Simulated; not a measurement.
# Zn2SeS (P-4m2) in the unnamed code: a series of runs

The runs below take Zn2SeS through band structure, with HSE06, PBE0.

Program: the unnamed code. These are calculated values, not measurements. Logs are shortened: lines on timing, memory, paths and dates and some standing lists are left out, and cuts for length are marked.

## 1. Starting point

The structure is tetragonal, space group P-4m2 (No. 115). The conventional cell has a = 3.909 Å, b = 3.909 Å, c = 5.522 Å, α = 90.00°, β = 90.00°, γ = 90.00°. Se (site symmetry -4m2) is surrounded by 4 Zn at 2.44 Å. Zn (site symmetry 2mm) has 2 S at 2.35 Å and 2 Se at 2.44 Å as nearest neighbours. S (site symmetry -4m2) has 4 Zn at 2.35 Å as nearest neighbours.

The cell comes from a database or a generator and needn't be the stable form of this composition.

## 2. Band structure, HSE06

Contents of input:

```
crystal:
  lattice:
    - [3.90928706, 0.0, 0.0]
    - [0.0, 3.90928706, 0.0]
    - [0.0, 0.0, 5.52211514]
  atoms:
    - { symbol: Se, position: [0.0, 0.0, 0.5] }
    - { symbol: Zn, position: [0.0, 0.5, 0.23693637] }
    - { symbol: Zn, position: [0.5, 0.0, 0.76306363] }
    - { symbol: S, position: [0.5, 0.5, 0.0] }
hamiltonian:
  xc: hse06
  pseudopotentials: { kind: paw }
kpoints:
  mp_grid: { grid: [6, 6, 4] }
  band_path:
    path:
      - [[0.0, 0.0, 0.0], [0.0, 0.5, 0.0], [0.5, 0.5, 0.0], [0.0, 0.0, 0.0], [0.0, 0.0, 0.5], [0.0, 0.5, 0.5], [0.5, 0.5, 0.5], [0.0, 0.0, 0.5]]
      - [[0.0, 0.5, 0.0], [0.0, 0.5, 0.5]]
      - [[0.5, 0.5, 0.0], [0.5, 0.5, 0.5]]
    npoints: 4
scf:
  occupations: { method: fermi_dirac, width: 0.05 }
  n_extra_bands: 10
output:
  forces: true
  stress: true
  eigenvalues: true
  fatbands: false
```

Potentials or basis: unnamed-code PAW.

What it wrote:

```text
Warning: output.stress: scf.convergence.dr2_threshold = 1e-7 eV (the SCF's general default) is looser than the 4e-10 eV advised for a printed stress (1e-10 eV for each atom of the cell: 4). What an SCF threshold leaves in a stress goes as its square root, and in the free energy as the threshold itself, and one threshold admits the most on a small cell: of the crystals measured, under no hybrid functional and no lock of the moments, on runs that ended without the residual-converged pass, on stresses that held no estimate of that error, the worst erred by over 100 MPa in a component at 1e-7 eV an atom and by under 5 at 1e-10. Set scf.convergence.dr2_threshold to 4e-10 eV or tighter. The threshold is an SCF's pass mark: one that does not reach it within its budget of iterations ends unconverged, or closes short of it on a stop that the run arms, and scf.convergence.dr2_threshold's page says what that costs each kind of run
Warning: output.stress: scf.exx.energy_threshold = 1e-6 eV is looser than the 4e-8 eV advised for a stress under a hybrid functional (1e-8 eV for each atom of the cell: 4). Every SCF of the exchange loop can meet its threshold on dr2 while the loop round them stops early: no threshold on dr2 bounds what that leaves in the stress. Set scf.exx.energy_threshold to 4e-8 eV or tighter. The threshold is the loop's pass mark: a loop that does not reach it within its budget of cycles ends unconverged, and scf.exx.energy_threshold's page has the law
scf.n_extra_bands = 10 over 23 filled bands (N_el = 46.0): the run solves 33 bands
GPUs: using 1 of 1 available (devices: 1).
Engine: dft, x86_64-unknown-linux-gnu
Pseudopotentials: kind: paw
Pseudopotential: Se, paw, valence charge 16, recommended cutoff 420 eV (normal), Se.paw
Pseudopotential: Zn, paw, valence charge 12, recommended cutoff 420 eV (normal), Zn.paw
Pseudopotential: S, paw, valence charge 6, recommended cutoff 420 eV (normal), S.paw
Functional definition: HSE06
  parameter a = 0.25
  parameter omega = 0.11/bohr
  exchange = pbe_x - a*pbe_x_sr(omega) + a*exact_x_sr(omega)
  correlation = pbe_c
device memory: the entry about to start is reckoned to put 1.1 GiB on a device that reports 54.5 GiB free (of which the cap on the GPU budget leaves the run 18.0 GiB)
GPU FFT provider: cuFFT
GPU libraries: cuBLAS 13.8.2, cuFFT 12.4.0, cuSOLVER 12.3.4
Crystal: 4 atoms, lattice volume = 84.392 Å³
Basis set: ecut = 420 eV, 1675 PW (Γ), exchange–correlation on 54×54×80 points (8 copies of the dense FFT grid, shifted against one another)
Bands: 33, of which v1, the nominal top of the filled ones, is band 23 counted from 1 (22 counted from 0)
Symmetry: 8 space group operations
Space group: P-4m2 (ITA 115), of the structure as read, at distance tolerance 4.4e-5 Å
k-points: 30 of 144 (time reversal used)
Non-local potential: Se, projectors of the file, l = 0: 2, l = 1: 2, l = 2: 3, l = 3: 1
Non-local potential: Zn, projectors of the file, l = 0: 2, l = 1: 2, l = 2: 3, l = 3: 1
Non-local potential: S, projectors of the file, l = 0: 2, l = 1: 2, l = 2: 2
PAW form: soft (Blöchl's): semilocal exchange-correlation on the pseudo side does not see the compensation charge
PAW frozen core: Se, regenerated for the run's functional, and the local potential with it (the file was generated under x = pbe(κ = 0.804, μ = 0.2195149727645171), c = pbe(β = 0.06672455060314922))
PAW frozen core: Zn, regenerated for the run's functional, and the local potential with it (the file was generated under x = pbe(κ = 0.804, μ = 0.2195149727645171), c = pbe(β = 0.06672455060314922))
PAW frozen core: S, regenerated for the run's functional, and the local potential with it (the file was generated under x = pbe(κ = 0.804, μ = 0.2195149727645171), c = pbe(β = 0.06672455060314922))
PAW one-centre angular grid: Se, 590 points (default); XC on 64 Gauss nodes
PAW one-centre angular grid: Zn, 590 points (default); XC on 64 Gauss nodes
PAW one-centre angular grid: S, 110 points (default); XC on 64 Gauss nodes
Initial density: superposition of atomic densities (neutral atoms: chi_scale 0, normalization atom), corrected by the library's trained network
Initial wavefunctions: pseudopotential atomic-orbital guess
GPU buffer pool allocated for 29160 grid points (all kernels)
GPU transforms: local potential and band sums: pruned to the plane-wave sphere, on 27×27×40
Functional: x = pbe(κ = 0.804, μ = 0.2195149727645171), c = pbe(β = 0.06672455060314922), warm-up for x = pbe(κ = 0.804, μ = 0.2195149727645171) + 0.25 (exact − pbe) at short range (hse, ω = 0.20786987370883472 Å⁻¹), c = pbe(β = 0.06672455060314922); HSE06 as pw.x's `hse` composes it (authors' and Libxc's form: `xc: wpbeh`)
SCF iter   1: F=—  HF=-13012.211157 eV  |F-HF|=—  |Δ(HF+E_count)|=         —  Δρ=1.74e-3  dr2=2.80e-3  ethr=1.77e-3  ⟨swp⟩=11.6  Hψ=5025  notcnv=0
[... 19 lines left out ...]
SCF iter   3: F=—  HF=-13014.537653 eV  |F-HF|=—  |Δ(HF+E_count)|=   6.50e-3  Δρ=4.47e-3  dr2=8.16e-3  ethr=2.99e-7  ⟨swp⟩=5.1  Hψ=3993  notcnv=0
SCF iter   4: F=—  HF=-13014.536939 eV  |F-HF|=—  |Δ(HF+E_count)|=   7.14e-4  Δρ=1.89e-3  dr2=1.37e-3  ethr=2.99e-7  ⟨swp⟩=4.0  Hψ=2673  notcnv=0
SCF iter   5: F=—  HF=-13014.539004 eV  |F-HF|=—  |Δ(HF+E_count)|=   2.07e-3  Δρ=9.49e-4  dr2=3.82e-4  ethr=2.99e-7  ⟨swp⟩=4.1  Hψ=2529  notcnv=0
SCF iter   6: F=-13014.538803 eV  HF=-13014.538809 eV  |F-HF|=6.07e-6  |Δ(HF+E_count)|=   1.95e-4  Δρ=6.74e-5  dr2=7.96e-6  ethr=2.99e-7  ⟨swp⟩=4.0  Hψ=2495  notcnv=0
SCF 2 stopped early in 6 iterations: F = -13014.538803 eV  dr2 = 7.96e-6
  Residual-converged pass: ⟨swp⟩=4.1  Hψ=2617  notcnv=0  max |occ|·‖R‖ = 6.6e-6 eV (tolerance 6.7e-6 eV)  dr2=7.95e-6  dr2_onsite=3.27e-7  max |Δocc| = 3.9e-17
hybrid outer 1: dexx = +2.181e-2 eV, tail = 1.29e-4 eV
GPU FFT provider: cuFFT
GPU libraries: cuBLAS 13.8.2, cuFFT 12.4.0, cuSOLVER 12.3.4
GPU buffer pool allocated for 29160 grid points (all kernels)
GPU transforms: local potential and band sums: pruned to the plane-wave sphere, on 27×27×40
Exchange kernel: α = 0.2500, screened, ω = 0.2079 Å⁻¹, Wigner–Seitz truncation, v(0) = 1046.6225 eV·Å³, q-mesh 6×6×4, nearest image of the exchange supercell L = 22.09 Å, pair-density grid 18×18×24, without the augmentation charges, whose exchange is taken in its separable form by FFT convolution over the k-point mesh (sized by the pseudopotential files, 27×27×40 at the most), smooth part of the exact exchange by density-matrix convolution in up to 6.12 GiB of GPU memory as planned if the GPU has room (build and FFT work areas not counted)
Frozen-core exchange: fock
SCF iter   1: F=—  HF=-13014.537782 eV  |F-HF|=—  |Δ(HF+E_count)|=         —  Δρ=1.16e-4  dr2=8.65e-6  ethr=1.40e-6  ⟨swp⟩=4.4  Hψ=2320  notcnv=0
preconditioner: auto → none  [insulator: Δε(μ)=2.760 eV  Ē_g=15.264 eV  σ=0.050 eV  W_gap=1.00  n_scr=20 (ndim 8)  ℏωp=24.3 eV  f_vac=0.072  D(μ)=0.00/eV (n_scr^D=0)]
SCF iter   2: F=—  HF=-13014.537782 eV  |F-HF|=—  |Δ(HF+E_count)|=   9.34e-7  Δρ=2.51e-5  dr2=5.14e-7  ethr=1.41e-8  ⟨swp⟩=3.9  Hψ=2420  notcnv=0
SCF iter   3: F=—  HF=-13014.537783 eV  |F-HF|=—  |Δ(HF+E_count)|=   1.94e-6  Δρ=1.95e-5  dr2=2.33e-7  ethr=4.35e-10  ⟨swp⟩=4.8  Hψ=2755  notcnv=0  defer=3
SCF iter   4: F=—  HF=-13014.537783 eV  |F-HF|=—  |Δ(HF+E_count)|=   6.57e-8  Δρ=2.79e-6  dr2=1.16e-8  ethr=4.35e-10  ⟨swp⟩=3.0  Hψ=1832  notcnv=0
SCF iter   5: F=—  HF=-13014.537783 eV  |F-HF|=—  |Δ(HF+E_count)|=   2.44e-8  Δρ=1.91e-6  dr2=2.97e-9  ethr=1.68e-11  ⟨swp⟩=4.9  Hψ=3243  notcnv=0  defer=2
SCF iter   6: F=-13014.537783 eV  HF=-13014.537783 eV  |F-HF|=3.64e-11  |Δ(HF+E_count)|=  7.35e-10  Δρ=3.40e-7  dr2=2.66e-10  ethr=5.50e-12  ⟨swp⟩=2.5  Hψ=1699  notcnv=0
SCF 3 converged in 6 iterations: F = -13014.537783 eV  dr2 = 2.66e-10
  Residual-converged pass: ⟨swp⟩=3.4  Hψ=2277  notcnv=0  max |occ|·‖R‖ = 6.2e-7 eV (tolerance 6.3e-7 eV)  dr2=2.71e-10  dr2_onsite=1.44e-11  max |Δocc| = 1.1e-22
hybrid outer 2: dexx = +2.010e-6 eV, tail = 5.15e-8 eV, Δε = 6.03e-3 eV (about 1.74e-4 eV left of the loop's levels), ΔF = 1.73e-3 eV/Å (tail 7.01e-4)
device memory: the entry about to start is reckoned to put 0.6 GiB on a device that reports 53.2 GiB free (of which the cap on the GPU budget leaves the run 18.0 GiB)
NSCF: frozen V_eff on 39 k-points, pencils in batches of 32, up to order 148
hybrid SCF converged: 2 outer / 12 inner (+3 warm-up), last move |dexx| = 2.01e-6 eV, tail = 5.15e-8 eV
Stability not checked: this state was not tested for a lower state beside it, because the functional holds exact exchange (a hybrid, or Hartree-Fock), whose exchange loop this test does not read (fock_operator; see scf.lower_state_search)
Free energy (F): -13014.537783 eV
Frozen-core exchange: fock
Harris-Foulkes:  -13014.537783 eV  (|F-HF|=3.64e-11)
Internal energy: -13014.537783 eV  (E = F + TS)
E sigma→0 (E₀):  -13014.537783 eV
Fermi energy:    7.183317 eV
--- Per-component energies (eV) ---
  E_band       = -480.316237
  E_kinetic    = 487.033066
  E_local      = -6603.385293  (includes V_loc(G=0)·N_el)
  E_nonlocal   = 669.478763
  E_hartree    = 2983.220393
  E_xc         = -379.119606
  E_vxc        = -231.994734  (∫ρ·V_xc dr)
  E_exx        = -163.401989  (= α·E_x^exact, valence–valence)
  E_paw        = -6108.795004  (= ΣΔE_a)
  E_vpaw       = -441.083642  (= ΣTr[D̂ρ^β])
  E_aug_tail   = -0.001268  (compensation charges beyond the density's cutoff)
  E_ewald      = -3899.683853
  E_core_change = 0.117005  (= ΣΔE_core)
  E_smearing   = -0.000000  (= −TS)
  E_closure    = 0.000004  (closes the sum)
  Σ components = -13014.537783   (vs F -13014.537783, Δ=0.00e0)
--- Forces (eV/Å), atoms counted from 1 ---
  atom   1  Se     0.00000000     0.00000000     0.00000000
  atom   2  Zn    -0.00000000     0.00000000     0.01796206
  atom   3  Zn    -0.00000000     0.00000000    -0.01796206
  atom   4  S      0.00000000     0.00000000     0.00000000
  max |Σ_I F_I| component: 1.73e-17 eV/Å
--- Stress (GPa, compression-positive) ---
        1.390298       0.000000      -0.000000
        0.000000       1.390298       0.000000
       -0.000000       0.000000       1.391458
  P = ⅓ Tr σ = 1.3907 GPa (13.907 kbar)
--- Band table (eV; the first three rows and the last of 30) ---
  k-point 0: bands = ["-44.4155", "-44.4155", "-44.4135", "-44.4044", "-44.3989", "-8.6672", "-7.4097", "-2.3917", "-2.3917", "-2.3915", "-2.2642", "-2.1256", "-2.1256", "-2.0067", "-2.0063", "-1.9498", "-1.7405", "0.6240", "3.2967", "3.2967", "5.6964", "5.7750", "5.7750", "8.5358", "9.8567", "10.5557", "13.0343", "13.0343", "13.0555", "17.9732", "18.1152", "18.4838", "18.6296"]
  k-point 1: bands = ["-44.4155", "-44.4155", "-44.4135", "-44.4044", "-44.3989", "-8.5111", "-7.6152", "-2.3843", "-2.3613", "-2.3613", "-2.2714", "-2.1692", "-2.1692", "-2.0211", "-1.9993", "-1.9569", "-1.9104", "1.3107", "3.5507", "3.5507", "4.5271", "5.3617", "5.3617", "9.7347", "10.2584", "10.8422", "12.2884", "13.7187", "13.7187", "16.6580", "16.8586", "17.4017", "17.4017"]
  k-point 2: bands = ["-44.4155", "-44.4155", "-44.4135", "-44.4044", "-44.3989", "-8.1840", "-7.9913", "-2.3588", "-2.3105", "-2.3027", "-2.3027", "-2.2410", "-2.2410", "-2.0494", "-2.0049", "-1.9883", "-1.9679", "2.7840", "2.8008", "3.9832", "3.9832", "4.7852", "4.7852", "10.8345", "10.9295", "11.2205", "11.4514", "15.3139", "15.3329", "15.3329", "15.3770", "15.3770", "15.5385"]
  k-point 29: bands = ["-44.4155", "-44.4155", "-44.4133", "-44.4039", "-44.3989", "-7.5421", "-7.2772", "-2.2419", "-2.2419", "-2.2108", "-2.1557", "-2.0450", "-2.0450", "-2.0154", "-2.0154", "-1.6167", "-1.6088", "0.7939", "0.7939", "2.7158", "2.7158", "2.7210", "3.0013", "12.2579", "12.3734", "12.9087", "12.9087", "14.4334", "14.4757", "14.8317", "14.8317", "19.3269", "19.3269"]
```

It took 1.8 min on 1 × NVIDIA H100 80GB HBM3 with 2 threads of AMD EPYC 7R13 (Zen 3), shared host; peak memory 3.7 GiB.

Results:

| Property | Result |
| --- | --- |
| Free energy | -13014.5378 eV |
| Pressure | 1.4 GPa |
| Largest force | 0.018 eV/Å |
| Band gap on the k mesh | 2.76 eV, direct |
| Band gap along the path | 2.76 eV, direct |

Forces on the atoms (eV/Å):
```
Se   0.000  0.000  0.000
Zn   0.000  0.000  0.018
Zn   0.000  0.000 -0.018
S    0.000  0.000  0.000
```

Levels at the corners of the path, in eV from the valence-band top:
| point | band 20 | band 21 | band 22 | band 23 | band 24 | band 25 | band 26 | band 27 |
| --- | --- | --- | --- | --- | --- | --- | --- | --- |
| Γ | -2.48 | -0.08 | 0.00 | 0.00 | 2.76 | 4.08 | 4.78 | 7.26 |
| X | -2.82 | -2.69 | -1.45 | -0.61 | 5.45 | 5.92 | 7.23 | 7.74 |
| M | -2.66 | -2.39 | -2.39 | -2.16 | 3.79 | 4.26 | 4.81 | 4.81 |
| Γ | -2.48 | -0.08 | 0.00 | 0.00 | 2.76 | 4.08 | 4.78 | 7.26 |
| Z | -1.79 | -1.79 | -0.99 | -0.99 | 5.06 | 5.15 | 5.45 | 5.68 |
| R | -1.42 | -1.05 | -0.92 | -0.55 | 3.89 | 4.18 | 7.62 | 7.63 |
| A | -3.06 | -3.06 | -3.05 | -2.77 | 6.48 | 6.60 | 7.13 | 7.13 |
| Z | -1.79 | -1.79 | -0.99 | -0.99 | 5.06 | 5.15 | 5.45 | 5.68 |
| X | -2.82 | -2.69 | -1.45 | -0.61 | 5.45 | 5.92 | 7.23 | 7.74 |
| R | -1.42 | -1.05 | -0.92 | -0.55 | 3.89 | 4.18 | 7.62 | 7.63 |
| M | -2.66 | -2.39 | -2.39 | -2.16 | 3.79 | 4.26 | 4.81 | 4.81 |
| A | -3.06 | -3.06 | -3.05 | -2.77 | 6.48 | 6.60 | 7.13 | 7.13 |

Caveat: the PAW data sets come from PBE, with cores solved anew for the run's functional, which leaves a small shift of forces and pressure; the thresholds are loose for stress.

## 3. Band structure, PBE0

Edit input of step 2 so:

```diff
@@ -11,3 +11,3 @@
 hamiltonian:
-  xc: hse06
+  xc: pbe0
   pseudopotentials: { kind: paw }
```

Potentials or basis: unnamed-code PAW.

Wall time 1.8 min (1 × NVIDIA H100 80GB HBM3 with 2 threads of AMD EPYC 7R13 (Zen 3), shared host); peak memory 3.8 GiB.

It converged, with:

* Free energy: -13014.8097 eV
* Pressure: 1.2 GPa
* Largest force: 0.017 eV/Å
* Band gap on the k mesh: 3.40 eV, direct
* Band gap along the path: 3.40 eV, direct

Forces on the atoms (eV/Å):
```
Se   0.000  0.000  0.000
Zn   0.000  0.000  0.017
Zn   0.000  0.000 -0.017
S    0.000  0.000  0.000
```

Levels at the corners of the path, in eV from the valence-band top:
```csv
point,band 19,band 20,band 21,band 22,band 23,band 24,band 25,band 26,band 27,band 28
Γ,-2.52,-2.52,-0.08,0.00,0.00,3.40,4.76,5.48,7.97,7.97
X,-4.40,-2.88,-2.74,-1.47,-0.62,6.16,6.63,7.94,8.46,8.96
M,-5.25,-2.70,-2.43,-2.43,-2.19,4.47,4.94,5.51,5.51,12.67
Γ,-2.52,-2.52,-0.08,0.00,0.00,3.40,4.76,5.48,7.97,7.97
Z,-3.03,-1.82,-1.82,-1.01,-1.01,5.75,5.85,6.13,6.38,10.26
R,-5.62,-1.44,-1.07,-0.94,-0.56,4.57,4.85,8.34,8.34,8.61
A,-5.06,-3.12,-3.12,-3.11,-2.83,7.18,7.31,7.86,7.86,9.38
Z,-3.03,-1.82,-1.82,-1.01,-1.01,5.75,5.85,6.13,6.38,10.26
X,-4.40,-2.88,-2.74,-1.47,-0.62,6.16,6.63,7.94,8.46,8.96
R,-5.62,-1.44,-1.07,-0.94,-0.56,4.57,4.85,8.34,8.34,8.61
M,-5.25,-2.70,-2.43,-2.43,-2.19,4.47,4.94,5.51,5.51,12.67
A,-5.06,-3.12,-3.12,-3.11,-2.83,7.18,7.31,7.86,7.86,9.38
```

Caveat: the PAW data sets come from PBE, with cores solved anew for the run's functional, which leaves a small shift of forces and pressure; the thresholds are loose for stress.
